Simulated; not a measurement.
**Settings and field gradients in AlN with Fe replacing Al**

Cell: a supercell of AlN (wurtzite type, P6_3mc) built from a structure deposited in the COD (the entry's cell lengths or inner coordinates differ somewhat from later room-temperature determinations), with all atoms left at the host's positions.

```cif
data_structure
_symmetry_space_group_name_H-M 'P 1'
_symmetry_Int_Tables_number 1
_cell_length_a 9.3390
_cell_length_b 6.2260
_cell_length_c 9.9620
_cell_angle_alpha 90.000
_cell_angle_beta 90.000
_cell_angle_gamma 120.000
_cell_volume 501.63
loop_
_atom_site_label
_atom_site_type_symbol
_atom_site_fract_x
_atom_site_fract_y
_atom_site_fract_z
_atom_site_occupancy
Fe1 Fe 0.11111 0.33333 0.00000 1
Al2 Al 0.11111 0.33333 0.50000 1
Al3 Al 0.11111 0.83333 0.00000 1
Al4 Al 0.11111 0.83333 0.50000 1
Al5 Al 0.44444 0.33333 0.00000 1
Al6 Al 0.44444 0.33333 0.50000 1
Al7 Al 0.44444 0.83333 0.00000 1
Al8 Al 0.44444 0.83333 0.50000 1
Al9 Al 0.77778 0.33333 0.00000 1
Al10 Al 0.77778 0.33333 0.50000 1
Al11 Al 0.77778 0.83333 0.00000 1
Al12 Al 0.77778 0.83333 0.50000 1
Al13 Al 0.22222 0.16667 0.25000 1
Al14 Al 0.22222 0.16667 0.75000 1
Al15 Al 0.22222 0.66667 0.25000 1
Al16 Al 0.22222 0.66667 0.75000 1
Al17 Al 0.55556 0.16667 0.25000 1
Al18 Al 0.55556 0.16667 0.75000 1
Al19 Al 0.55556 0.66667 0.25000 1
Al20 Al 0.55556 0.66667 0.75000 1
Al21 Al 0.88889 0.16667 0.25000 1
Al22 Al 0.88889 0.16667 0.75000 1
Al23 Al 0.88889 0.66667 0.25000 1
Al24 Al 0.88889 0.66667 0.75000 1
N25 N 0.11111 0.33333 0.19000 1
N26 N 0.11111 0.33333 0.69000 1
N27 N 0.11111 0.83333 0.19000 1
N28 N 0.11111 0.83333 0.69000 1
N29 N 0.44444 0.33333 0.19000 1
N30 N 0.44444 0.33333 0.69000 1
N31 N 0.44444 0.83333 0.19000 1
N32 N 0.44444 0.83333 0.69000 1
N33 N 0.77778 0.33333 0.19000 1
N34 N 0.77778 0.33333 0.69000 1
N35 N 0.77778 0.83333 0.19000 1
N36 N 0.77778 0.83333 0.69000 1
N37 N 0.22222 0.16667 0.44000 1
N38 N 0.22222 0.16667 0.94000 1
N39 N 0.22222 0.66667 0.44000 1
N40 N 0.22222 0.66667 0.94000 1
N41 N 0.55556 0.16667 0.44000 1
N42 N 0.55556 0.16667 0.94000 1
N43 N 0.55556 0.66667 0.44000 1
N44 N 0.55556 0.66667 0.94000 1
N45 N 0.88889 0.16667 0.44000 1
N46 N 0.88889 0.16667 0.94000 1
N47 N 0.88889 0.66667 0.44000 1
N48 N 0.88889 0.66667 0.94000 1
```

Atoms are numbered from 1 in the order listed; like atoms form one site, named after its first atom.

Reference run. The numbers come from a DFT calculation (PBE, plane waves and PAW, scalar-relativistic, collinear spin, 420 eV cutoff, Γ-centred 3×4×2 k-points, Fermi–Dirac smearing 0.01 eV). Start moments as typed (μB): 5 on each Fe, none on the rest. The program fits them to the shells of the files, so those used differ somewhat.

It gives V_zz (10²¹ V/m²) Fe 0.59 (η 0.06), Al14 0.43 (η 0.17), N46 0.26 (η 0.00), among others. Each of these runs changes the input as listed (caps on SCF iterations aside):

A. hamiltonian.xc: pbe → pbesol
B. basis.ecutwfc: not typed → 40 Ry/bohr

Problem. Which of these changes matter for the gradients?

Solution. 

```json
{"run": "A", "Fe V_zz (η)": "0.57 (0.06)", "Al14 V_zz (η)": "0.43 (0.17)", "N46 V_zz (η)": "0.25 (0.02)", "largest change of a gradient tensor, all atoms": "0.02", "note": "converged"}
{"run": "B", "Fe V_zz (η)": "–", "Al14 V_zz (η)": "–", "N46 V_zz (η)": "–", "largest change of a gradient tensor, all atoms": "–", "note": "refused: unknown unit factor `Ry/bohr`"}
```

Run A moves a gradient tensor by up to 0.02, on Fe (V_zz from 0.59 to 0.57). Run B holds a cutoff in the wrong unit.

On the reference run: The defect repeats with the cell of 48 atoms, so it feels its images: sites between two images don't show the values beside a lone defect, and zeros or small values of η there can come from the images' arrangement. Al and N carry a gradient in the pure host already, so the values there aren't the defect's effect alone. The program didn't check the stability of this electronic state in full, so a lower one may lie near. With these PAW files V_zz is typically within 2 to 3 % of all-electron values, but misses above 10 % occur on Fe. The neighbours have not yet relaxed around the defect (largest force 1.4 eV/Å), so a real crystal will differ.
